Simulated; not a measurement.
Runs of the program on NiPt. Symmetry: P4/mmm, No. 123, tetragonal system. The conventional cell has a = 2.710 Å, b = 2.710 Å, c = 3.578 Å, α = 90.00°, β = 90.00°, γ = 90.00°. Pt (site symmetry 4/mmm) is surrounded by 8 Ni at 2.62 Å and 4 Pt at 2.71 Å. Ni (site symmetry 4/mmm) has 8 Pt at 2.62 Å and 4 Ni at 2.71 Å as nearest neighbours. The cell comes from a database or a generator and needn't be the stable form of this composition.

```csv
fixed moment (μB),k mesh,pressure (GPa),moment (μB)
1.5,8 × 8 × 6,(c),1.50
0.8,8 × 8 × 6,4.1,0.80
2.0,8 × 8 × 6,(a),2.00
-,10 × 10 × 8,4.8,1.11
1.0,8 × 8 × 6,(b),1.00
0.5,8 × 8 × 6,3.4,0.50
0.2,8 × 8 × 6,3.0,0.20
```

Alike in all rows: task single point; level PBE; potentials or basis built-in PAW; spin collinear, ferromagnetic start; cell as given; cutoff (eV) 420; smearing fermi-dirac 0.05 eV.

Task: Fill in the values left out.

Result: (a) 8.8; (b) 4.6; (c) 6.2.

Caveats: the total moment is fixed, so each spin has its own Fermi level (some runs); the thresholds are loose for stress (some runs).

Timing: 7 timed runs behind this (PBE single point; inputs of 2 atoms) took 2.7 to 8.3 s of wall time each (median 3.4 s), on 2 threads of Intel Xeon Platinum 8259CL (Skylake/Cascade Lake). The hosts were shared, and the program was a development build.
